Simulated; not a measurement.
The system is InCo3N.

```
In Co N
1.0
     3.82710    0.00000    0.00000
     0.00000    3.82710    0.00000
     0.00000    0.00000    3.82710
In Co N
1 3 1
Direct
  0.00000 0.00000 0.00000
  0.00000 0.50000 0.50000
  0.50000 0.00000 0.50000
  0.50000 0.50000 0.00000
  0.50000 0.50000 0.50000
```

The cell comes from a database or a generator and needn't be the stable form of this composition.

Program: an electronic-structure code. Alike in all runs: potentials or basis built-in PAW; spin collinear, ferromagnetic start; cell as given; smearing fermi-dirac 0.05 eV. Hardware: 2 threads of Intel(R) Xeon(R) Platinum 8259CL CPU @ 2.50GHz (Skylake/Cascade Lake) (shared host).

Q: Order these runs on this cell by their wall time, lowest first.
A. task single point; level PBE; fixed moment (μB) 6.0; k mesh 6 × 6 × 6; cutoff (eV) 420
B. task projected density of states; level r2SCAN; k mesh 7 × 7 × 7; cutoff (eV) 500
C. task projected density of states; level r2SCAN+U; U Co d U = 1 eV; k mesh 7 × 7 × 7; cutoff (eV) 500; hubbard projectors ortho-atomic (the default); double counting fll (the default)

A: A (4.8 s), B (25 s), C (270 s).

Caveats: the magnetic or orbital state may not be the lowest (some runs); the density of states is complete only up to the lowest level of the last band computed (some runs); the total moment is fixed, so each spin has its own Fermi level (some runs).
